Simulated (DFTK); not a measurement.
**Te2Pd (Merenskyite) in DFTK: convergence with cutoff**

Te2Pd (Merenskyite):

```xyz
3
Lattice="4.0558 -0.0394 0.0295 -2.0620 3.4923 -0.0345 0.0374 -0.0291 5.1368" Properties=species:S:1:pos:R:3 pbc="T T T"
Te    2.0445    1.1160    3.8607
Te   -0.0134    2.3078    1.2710
Pd    0.0000    0.0000    0.0000
```

The cell isn't the ideal one: cell strained at random.

| Property | Result |
| --- | --- |
| Program | DFTK 0.8.2 |
| Task | convergence study |
| Functional | LDA |
| Potentials or basis | cp2k.nc.sr.lda.v0_1.largecore.gth (LDA, GTH, large core) |
| Cutoff | 299 eV |
| k mesh | 4 × 4 × 2 |
| Occupations | methfessel-paxton order 1, width 0.02 eV |
| Spin | no spin polarisation |

These are the settings of the first run; the series varies cutoff, with any setting tied to it.

Hardware: 1 thread of Intel(R) Xeon(R) Platinum 8375C CPU @ 2.90GHz (Ice Lake), on a shared host.

**Question.** The values tried are 299.325 eV, 380.959 eV, 462.594 eV, 598.65 eV, 707.496 eV, 843.553 eV, 1006.82 eV, 1224.51 eV, loosest first. From which on does the largest force stay within 0.005 eV/Å of the tightest run that finished?

**Answer.** From 598.65 eV on.

```csv
cutoff,energy less the tightest run (meV/atom),pressure (GPa),largest force (eV/Å),SCF cycles
299.325 eV,14505.44,-187.58,0.603,11
380.959 eV,6174.29,-112.95,0.543,12
462.594 eV,2432.72,-56.38,0.615,12
598.65 eV,457.83,-12.82,0.629,13
707.496 eV,111.73,-2.04,0.629,13
843.553 eV,17.11,1.71,0.629,13
1006.82 eV,1.41,2.52,0.629,13
1224.51 eV,0.00,2.62,0.629,13
```

Not settled before the last step: the energy (to 1 meV/atom), the pressure (to 0.1 GPa). The tightest run that finished is the yardstick and may itself not be fully converged.

Caveat, for the tightest run too: the k mesh is coarse (spacing up to 0.61 Å⁻¹), so the values aren't converged; this set keeps more shells in the core, which shifts pressures and gaps; the cell's inner coordinates are idealised or old, which leaves forces on the atoms. The run has no spin-orbit coupling, so splittings on Te are missing.

Run times: 8 timed runs behind this needed 8.4 to 76 s of wall time each (median 34 s), on one thread of Intel Xeon Platinum 8375C (Ice Lake). Launch command: `julia --threads=1 run.jl`. The machines were shared with other jobs.
